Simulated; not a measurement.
# SiO2 (P4_2/mnm): further runs

Aim: see how the results for SiO2 move with the level of theory and the settings. Levels: r2SCAN, PBE. Tasks: relaxation of cell and atoms.

All numbers are computed with an electronic-structure code; they aren't measurements. Logs are shortened: lines on timing, memory, paths and dates and some standing lists are left out, and cuts for length are marked.

### Step 1. The structure

The structure is tetragonal, space group P4_2/mnm (No. 136). The conventional cell has a = 4.233 Å, b = 4.233 Å, c = 2.693 Å, α = 90.00°, β = 90.00°, γ = 90.00°. Si (site symmetry mmm) has 6 O at 1.78 to 1.84 Å as nearest neighbours. Around O (site symmetry m2m) lie 3 Si at 1.78 to 1.84 Å.

The cell comes from a database or a generator and needn't be the stable form of this composition.

### Step 2. Relaxation of cell and atoms, r2SCAN

File input.yaml:

```yaml
crystal:
  lattice:
    - [4.233169, 0.0, 0.0]
    - [0.0, 4.233169, 0.0]
    - [0.0, 0.0, 2.693495]
  atoms:
    - { symbol: Si, position: [0.0, 0.0, 0.0] }
    - { symbol: Si, position: [0.5, 0.5, 0.5] }
    - { symbol: O, position: [0.806839, 0.193161, 0.5] }
    - { symbol: O, position: [0.306839, 0.306839, 0.0] }
    - { symbol: O, position: [0.193161, 0.806839, 0.5] }
    - { symbol: O, position: [0.693161, 0.693161, 0.0] }
hamiltonian:
  xc: r2scan
  pseudopotentials: { kind: paw }
kpoints:
  mp_grid: { grid: [6, 6, 10] }
scf:
  occupations: { method: fermi_dirac, width: 0.05 }
output:
  forces: true
  stress: true
  eigenvalues: true
  write_density: true
  write_potential: true
  elf: true
  volumetric_format: npy
relax:
  f_tol: 0.01
  max_steps: 40
  cell: { stress_tol: 0.05 }
```

Potentials or basis: built-in PAW.

Launch:

```
> dft run input.yaml --threads 2 --pin off --max-ram 5632MiB --backend cpu --events-out ev --progress --plain --runs-dir out
```

Output:

```text
Warning: RAYON_NUM_THREADS=2 ignored (pool sized by the plan → 2); use --threads N
Engine: dft, aarch64-unknown-linux-gnu
Pseudopotentials: kind: paw
Pseudopotential: Si, paw, valence charge 4, recommended cutoff 500 eV (meta_gga), Si.paw
Pseudopotential: O, paw, valence charge 6, recommended cutoff 500 eV (meta_gga), O.paw
Functional definition: r2SCAN
  parameter k0 = 0.174
  parameter k1 = 0.065
  parameter a1 = 4.9479
  exchange = r2scan_x(k0 = k0, k1 = k1, a1 = a1)
  correlation = r2scan_c
Crystal: 6 atoms, lattice volume = 48.267 Å³
Basis set: ecut = 500 eV, 1217 PW (Γ), exchange–correlation on 128×128×80 points (64 copies of the dense FFT grid, shifted against one another)
Bands: 22, of which v1, the nominal top of the filled ones, is band 16 counted from 1 (15 counted from 0)
Symmetry: 16 space group operations
Space group: P42/mnm (ITA 136), of the structure as read, at distance tolerance 3.6e-5 Å
k-points: 60 of 360
Non-local potential: Si, projectors of the file, l = 0: 2, l = 1: 2, l = 2: 2
Non-local potential: O, projectors of the file, l = 0: 2, l = 1: 2, l = 2: 1
PAW form: soft (Blöchl's): semilocal exchange-correlation on the pseudo side does not see the compensation charge
PAW frozen core: Si, regenerated for the run's functional (the file was generated under x = pbe(κ = 0.804, μ = 0.2195149727645171), c = pbe(β = 0.06672455060314922))
PAW frozen core: O, regenerated for the run's functional (the file was generated under x = pbe(κ = 0.804, μ = 0.2195149727645171), c = pbe(β = 0.06672455060314922))
PAW one-centre angular grid: Si, 302 points (default); XC on 160 Gauss nodes
PAW one-centre angular grid: O, 302 points (default); XC on 160 Gauss nodes
Initial density: superposition of atomic densities (neutral atoms: chi_scale 0, normalization atom), corrected by the library's trained network
Initial wavefunctions: pseudopotential atomic-orbital guess
Functional: x = r2scan, c = r2scan; τ floored in thin density (d = 2e-4 eV/Å³)
SCF iter   1: F=—  HF=-3559.012024 eV  |F-HF|=—  |Δ(HF+E_count)|=         —  Δρ=1.13e-2  dr2=5.79e-2  dr2_τ=4.78e-1  ethr=1.77e-3  ⟨swp⟩=6.1  Hψ=7325  notcnv=0
preconditioner: auto → none  [insulator: Δε(μ)=5.918 eV  Ē_g=19.715 eV  σ=0.050 eV  W_gap=1.00  n_scr=10 (ndim 8)  ℏωp=30.2 eV  f_vac=0.000  D(μ)=0.00/eV (n_scr^D=0)  ε∞_Penn≈3.4]
SCF iter   2: F=—  HF=-3559.290604 eV  |F-HF|=—  |Δ(HF+E_count)|=   2.79e-1  Δρ=6.33e-3  dr2=7.37e-3  dr2_τ=1.51e-3  ethr=1.81e-4  ⟨swp⟩=3.0  Hψ=3192  notcnv=0  defer=106
SCF iter   3: F=—  HF=-3559.291396 eV  |F-HF|=—  |Δ(HF+E_count)|=   7.92e-4  Δρ=1.84e-3  dr2=6.75e-4  dr2_τ=1.11e-4  ethr=2.30e-5  ⟨swp⟩=3.0  Hψ=2175  notcnv=0  defer=106
SCF iter   4: F=—  HF=-3559.291445 eV  |F-HF|=—  |Δ(HF+E_count)|=   4.96e-5  Δρ=2.43e-4  dr2=1.74e-5  dr2_τ=1.83e-6  ethr=2.11e-6  ⟨swp⟩=2.7  Hψ=2186  notcnv=0  defer=106
SCF iter   5: F=—  HF=-3559.291442 eV  |F-HF|=—  |Δ(HF+E_count)|=   3.43e-6  Δρ=9.35e-5  dr2=3.50e-6  dr2_τ=1.89e-7  ethr=5.43e-8  ⟨swp⟩=2.0  Hψ=2073  notcnv=0  defer=106
SCF iter   6: F=—  HF=-3559.291442 eV  |F-HF|=—  |Δ(HF+E_count)|=   8.32e-8  Δρ=2.85e-5  dr2=3.16e-7  dr2_τ=7.86e-9  ethr=1.09e-8  ⟨swp⟩=2.8  Hψ=2278  notcnv=0  defer=106
SCF iter   7: F=-3559.291442 eV  HF=-3559.291442 eV  |F-HF|=2.67e-10  |Δ(HF+E_count)|=   4.00e-9  Δρ=1.85e-6  dr2=1.10e-9  dr2_τ=1.16e-10  ethr=3.13e-10  ⟨swp⟩=13.8  Hψ=9941  notcnv=0
SCF 1 converged in 7 iterations: F = -3559.291442 eV  dr2 = 1.10e-9
relax step   1: F+E_penalty+E_count = -3559.29144196 eV  Δ(F+E_penalty+E_count) = +0.000e0 eV  max|allowed force component| = 7.033e-2 eV/Å  Δτ_max = 0.0000 Å  P = -9.612 GPa  Ω = 48.267 Å³  (7 SCF iters, dr2 threshold 1.00e-7 eV, accepted)
[... 59 lines left out ...]
SCF converged after 5 iterations
Free energy (F): -3559.337031 eV
Harris-Foulkes:  -3559.337031 eV  (|F-HF|=1.18e-11)
Internal energy: -3559.337031 eV  (E = F + TS)
E sigma→0 (E₀):  -3559.337031 eV
Fermi energy:    13.381819 eV
--- Per-component energies (eV) ---
  E_band       = 42.620147
  E_kinetic    = 820.143502
  E_local      = -1224.531657  (includes V_loc(G=0)·N_el)
  E_nonlocal   = 231.728022
  E_hartree    = 437.757853
  E_xc         = -404.031667
  E_vxc        = -533.692634  (∫ρ·V_xc dr)
  E_paw        = -1683.071431  (= ΣΔE_a)
  E_vpaw       = -158.451771  (= ΣTr[D̂ρ^β])
  E_aug_tail   = 0.004652  (compensation charges beyond the density's cutoff)
  E_vtau       = 31.904178  (kinetic-family band-sum trace: ∫τ·v_τ [+ j·A + Jᵃ·Aᵃ] dr)
  E_ewald      = -1737.055676
  E_core_change = -0.280630  (= ΣΔE_core)
  E_smearing   = -0.000000  (= −TS)
  E_closure    = -0.000000  (closes the sum)
  Σ components = -3559.337031   (vs F -3559.337031, Δ=0.00e0)
--- Forces (eV/Å), atoms counted from 1 ---
  atom   1  Si    -0.00000000    -0.00000000    -0.00000000
  atom   2  Si    -0.00000000    -0.00000000     0.00000000
  atom   3  O     -0.00018005     0.00018005     0.00000000
  atom   4  O     -0.00018005    -0.00018005     0.00000000
  atom   5  O      0.00018005    -0.00018005    -0.00000000
  atom   6  O      0.00018005     0.00018005    -0.00000000
  max |Σ_I F_I| component: 3.08e-32 eV/Å
--- Stress (GPa, compression-positive) ---
        0.036598      -0.000000       0.000000
       -0.000000       0.036598       0.000000
        0.000000       0.000000       0.037287
  P = ⅓ Tr σ = 0.0368 GPa (0.368 kbar)
--- Band table (eV; the first three rows and the last of 60) ---
  k-point 0: bands = ["-13.3904", "-9.8156", "-9.8156", "-9.5513", "-0.8986", "3.6398", "3.6398", "3.8122", "4.6835", "4.9648", "6.9614", "6.9614", "7.6188", "9.2403", "9.2403", "10.1192", "16.6332", "17.7874", "19.6260", "19.6260", "22.2040", "22.9671"]
  k-point 1: bands = ["-13.2567", "-9.7488", "-9.7488", "-9.5395", "-0.8395", "3.7538", "3.7538", "3.9603", "4.3090", "4.7815", "6.5055", "6.5055", "7.1274", "9.1415", "9.1415", "9.9965", "17.1377", "18.5273", "20.2329", "20.2329", "21.6657", "23.5649"]
  k-point 2: bands = ["-12.8671", "-9.5667", "-9.5667", "-9.5469", "-0.6915", "3.5715", "4.0826", "4.0826", "4.1213", "4.3961", "5.4516", "5.4516", "6.1410", "8.8298", "8.8298", "9.6132", "18.1584", "20.2345", "21.2421", "21.6893", "21.6893", "24.4479"]
  k-point 59: bands = ["-10.4077", "-10.4077", "-9.2497", "-9.2497", "-0.7239", "-0.7239", "1.8836", "1.8836", "5.5362", "5.5362", "5.6193", "5.6193", "8.3423", "8.3423", "8.5173", "8.5173", "18.3070", "18.3070", "22.1460", "22.1460", "22.9376", "22.9376"]
--- Relaxed structure (6 steps of the walk, 6 accepted, 1 SCFs on fresh bases) ---
  F+E_penalty+E_count = -3559.33703102 eV   max|allowed force component| = 1.801e-4 eV/Å   (the final SCF, on the basis selected at the relaxed cell)
  cell:  # Å, volume = 46.7415 Å³
    - [4.185002648869296, -3.3587799792863544e-34, -1.3295168640788425e-33]
    - [-3.3587799792863544e-34, 4.185002648869296, -2.7989833160719615e-34]
    - [-4.89760127362067e-34, -1.7809465123937287e-34, 2.6687704599176256]
  atoms:
    - { symbol: Si, position: [1.7074712781929342e-20, 1.2806034586446907e-20, -4.041475443435676e-35] }
    - { symbol: Si, position: [0.5, 0.5, 0.5] }
    - { symbol: O, position: [0.8060975702602899, 0.19390242973971003, 0.5] }
    - { symbol: O, position: [0.30609757026028994, 0.30609757026028994, -1.0237324705044682e-35] }
    - { symbol: O, position: [0.19390242973971003, 0.8060975702602899, 0.5] }
    - { symbol: O, position: [0.6939024297397102, 0.6939024297397102, 7.467248446559346e-35] }
```

rho_z.tsv:

```text
# z_ang	rho[e/angstrom^3]
# format = dft-planar-average/11
# lattice	4.185002649	-0.000000000	-0.000000000
# lattice	-0.000000000	4.185002649	-0.000000000
# lattice	-0.000000000	-0.000000000	2.668770460
# sites	6
# site	14	0.000000000	0.000000000	-0.000000000
# site	14	2.092501324	2.092501324	1.334385230
# site	8	3.373520467	0.811482182	1.334385230
# site	8	1.281019142	1.281019142	-0.000000000
# site	8	0.811482182	3.373520467	1.334385230
# site	8	2.903983507	2.903983507	-0.000000000
0.000000	9.073922e-1
0.133439	8.626405e-1
0.266877	7.480359e-1
0.400316	6.121419e-1
0.533754	5.098089e-1
0.667193	4.735171e-1
[... 12 lines left out ...]
2.401893	7.480359e-1
2.535332	8.626405e-1
```

v_z.tsv:

```text
# z_ang	v_es[eV]	v_tot[eV]
# format = dft-planar-average/11
# xc	r2scan
# density_cutoff_ev	2000
# datasets	Si=:simpson_from_first_knot:soft:shift=0	O=:simpson_from_first_knot:soft:shift=0
# lattice	4.185002649	-0.000000000	-0.000000000
# lattice	-0.000000000	4.185002649	-0.000000000
# lattice	-0.000000000	-0.000000000	2.668770460
# sites	6
# site	14	0.000000000	0.000000000	-0.000000000
# site	14	2.092501324	2.092501324	1.334385230
# site	8	3.373520467	0.811482182	1.334385230
# site	8	1.281019142	1.281019142	-0.000000000
# site	8	0.811482182	3.373520467	1.334385230
# site	8	2.903983507	2.903983507	-0.000000000
0.000000	-2.808442e-1	-1.346507e1
0.133439	2.530591e-1	-1.288976e1
0.266877	1.742007e0	-1.119630e1
0.400316	3.744501e0	-8.831745e0
0.533754	5.880099e0	-6.380550e0
0.667193	7.014834e0	-5.129179e0
[... 12 lines left out ...]
2.401893	1.742007e0	-1.119630e1
2.535332	2.530591e-1	-1.288976e1
```

Wall time 33 s (2 threads of Arm Neoverse V1, shared host); peak memory 0.46 GiB.

Results:

```
Free energy                            : -3559.3370 eV
Relaxed volume                         : 7.79 Å³/atom
Relaxed cell                           : a = 4.185 Å, b = 4.185 Å, c = 2.669 Å, α = 90.00°, β = 90.00°, γ = 90.00°
Space group after relaxing (to 0.05 Å) : P4_2/mnm (No. 136)
Energy gained by relaxing              : 7.6 meV/atom
Ionic steps                            : 7
Pressure after relaxing                : 0.0 GPa
Band gap on the k mesh                 : 6.51 eV, direct
```

The path:
```tsv
step	energy change (eV)	largest force (eV/Å)	volume (Å³)
1	0.0000	0.0995	48.27
2	-0.0320	0.0226	47.59
3	-0.0467	0.0257	46.71
4	-0.0468	0.0172	46.74
5	-0.0468	0.0022	46.74
6	-0.0468	0.0000	46.74
7	-0.0456	0.0003	46.74
```

Final structure:
```xyz
6
Lattice="4.1850 0.0000 0.0000 0.0000 4.1850 0.0000 0.0000 0.0000 2.6688" Properties=species:S:1:pos:R:3 pbc="T T T"
Si    0.0000    0.0000    0.0000
Si    2.0925    2.0925    1.3344
O     3.3735    0.8115    1.3344
O     1.2810    1.2810    0.0000
O     0.8115    3.3735    1.3344
O     2.9040    2.9040    0.0000
```

Caveat: the plane-wave basis is chosen anew once the cell has moved, so the energies of steps on either side of that aren't comparable; the PAW data sets come from PBE, with cores solved anew for the run's functional, which leaves a small shift of forces and pressure.

### Step 3. Relaxation of cell and atoms, PBE

Changes to input.yaml since step 2:

```diff
@@ -13,3 +13,3 @@
 hamiltonian:
-  xc: r2scan
+  xc: pbe
   pseudopotentials: { kind: paw }
```

Potentials or basis: built-in PAW.

Launch:

```
> dft run input.yaml --threads 2 --pin off --max-ram 5632MiB --backend cpu --events-out ev --progress --plain --runs-dir out
```

Wall time 13 s (2 threads of Arm Neoverse V1, shared host); peak memory 0.35 GiB.

The run converged. Its results:

```
Free energy                            : -3547.0188 eV
Relaxed volume                         : 8.05 Å³/atom
Relaxed cell                           : a = 4.236 Å, b = 4.236 Å, c = 2.691 Å, α = 90.00°, β = 90.00°, γ = 90.00°
Space group after relaxing (to 0.05 Å) : P4_2/mnm (No. 136)
Energy gained by relaxing              : 0.0 meV/atom
Ionic steps                            : 5
Pressure after relaxing                : 0.0 GPa
Band gap on the k mesh                 : 5.04 eV, direct
```

The path:
```
step  energy change (eV)  largest force (eV/Å)  volume (Å³)
   1              0.0000                0.0115        48.27
   2             -0.0001                0.0195        48.27
   3             -0.0001                0.0011        48.27
   4              0.0000                0.0001        48.28
   5             -0.0001                0.0001        48.28
```

Final structure:
```yaml
crystal:
  lattice:
    - [4.23601, 0.00000, 0.00000]
    - [0.00000, 4.23601, 0.00000]
    - [0.00000, 0.00000, 2.69053]
  atoms:
    - { symbol: Si, position: [0.00000, 0.00000, 0.00000] }
    - { symbol: Si, position: [0.50000, 0.50000, 0.50000] }
    - { symbol: O, position: [0.80698, 0.19302, 0.50000] }
    - { symbol: O, position: [0.30698, 0.30698, 0.00000] }
    - { symbol: O, position: [0.19302, 0.80698, 0.50000] }
    - { symbol: O, position: [0.69302, 0.69302, 0.00000] }
```

Levels at points of the mesh, in eV from the valence-band top:
| k point | band 14 | band 15 | band 16 | band 17 | band 18 | band 19 |
| --- | --- | --- | --- | --- | --- | --- |
| (0.00, 0.00, 0.00) | -0.85 | -0.85 | 0.00 | 5.04 | 6.63 | 8.32 |
| (0.00, 0.00, -0.50) | -2.87 | -2.56 | -2.56 | 8.65 | 8.65 | 12.22 |
| (0.00, -0.50, 0.00) | -2.60 | -1.04 | -1.04 | 7.31 | 7.31 | 8.91 |
| (0.00, -0.50, -0.50) | -2.20 | -1.67 | -1.67 | 8.45 | 8.45 | 9.46 |
| (-0.50, -0.50, 0.00) | -2.53 | -2.16 | -2.16 | 7.03 | 7.03 | 9.80 |
| (-0.50, -0.50, -0.50) | -1.73 | -1.47 | -1.47 | 6.84 | 6.84 | 10.70 |

Caveat: the plane-wave basis is chosen anew once the cell has moved, so the energies of steps on either side of that aren't comparable; the pressure holds a Pulay correction of +1.0 GPa for the finite cutoff.
